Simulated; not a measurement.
**CsAgCl₂: levels and charges under dearer methods**

A database entry relaxed whole under PBEsol at zero pressure (Cmcm, No. 63):

```
Cs Ag Cl
1.0
     2.18345   -9.44239    0.00000
     2.18345    9.44239    0.00000
     0.00000    0.00000    5.54478
Cs Ag Cl
2 2 4
Direct
  0.41365 0.58635 0.25000
  0.58635 0.41365 0.75000
  0.19958 0.80042 0.25000
  0.80042 0.19958 0.75000
  0.77256 0.22744 0.25000
  0.22744 0.77256 0.75000
  0.06819 0.93181 0.25000
  0.93181 0.06819 0.75000
```

Its volume is 28.58 Å³ an atom, -4.2 % against the entry's 29.84, a cell as deposited in COD (1983).

Single points on this cell with plane-wave PAW DFT (hybrids 420 eV; fermi-dirac occupations of width 0.020 eV; no moments): HSE06 on a 4×4×4 Γ-centred mesh; PBE0 on a 4×4×4 Γ-centred mesh. A PBEsol run on the same cell placed the band edges, to judge whether these meshes hold them.

Q: What does each level give for gap and charges?

A: The runs give:

```json
{"level": "HSE06", "gap (eV), or kind": "3.85", "pressure (GPa)": "2.3", "Bader charge of Cs (e)": "+0.86", "Bader charge of Ag (e)": "+0.56", "Bader charge of Cl (e)": "-0.71"}
{"level": "PBE0", "gap (eV), or kind": "4.56", "pressure (GPa)": "2.2", "Bader charge of Cs (e)": "+0.86", "Bader charge of Ag (e)": "+0.56", "Bader charge of Cl (e)": "-0.71"}
```

PBE0 keeps its exact exchange at long range, where HSE06 screens it, and its gap is wider by 0.72 eV on their common mesh.

Caveats: the relaxation kept the start's symmetry; HSE06 is read on its mesh and at the zone's corners, PBE0 on its mesh alone; the relaxed cell lies far from the entry, by an error of the functional or of the entry; hybrid pressures are good to a few tenths of a GPa; pressure is positive in compression.

Cost: 5 timed runs behind this (inputs of 8 atoms) needed 51 s to 8.4 min of wall time each (median 2.4 min), on 2 threads of Intel Xeon 6975P-C (Granite Rapids). Launch command: `dft run input.yaml --threads 2 --pin off --max-ram 5632MiB --backend cpu --events-out ev --progress --plain --runs-dir out`. The hosts were shared, and the program was a development build.
